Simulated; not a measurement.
Input and command of a calculation (plane waves; scalar-relativistic PAW potentials unless the input names others):

```yaml
crystal:
  lattice:
    - [0.0, 2.2742384928, 2.2742384928]
    - [2.2742384928, 0.0, 2.2742384928]
    - [2.2742384928, 2.2742384928, 0.0]
  atoms:
    - { symbol: Ga, position: [-0.0006625129, 0.0006625129, -0.0006625129], spin: 2.0 }
    - { symbol: "N", position: [0.7532978072, 0.7467021928, 0.7532978072] }
basis:
  ecutwfc: 420
kpoints:
  mp_grid: { grid: [10, 10, 10] }
hamiltonian:
  xc: pbe
scf:
  occupations: { method: gaussian, width: 0.05 }
  max_iter: 100
output:
  forces: true
  eigenvalues: true
  stress: true
```

```bash
dft run input.yaml --threads 2 --pin off --max-ram 5120MiB --backend cpu --events-out ev --progress --plain --runs-dir out
```

Task: What is wrong with this input?

Result: The program refuses it, because of a moment without spin polarisation (crystal.atoms[0].spin: not typed → 2.0). Without that key it is accepted.

Abridged log:
```
Error: inconsistent input (magnetization.spin_polarized): false but per-atom `spin:`, `per_species`, `initial_magnetization`, `magnetic_field`, or `spin_locking` is set
```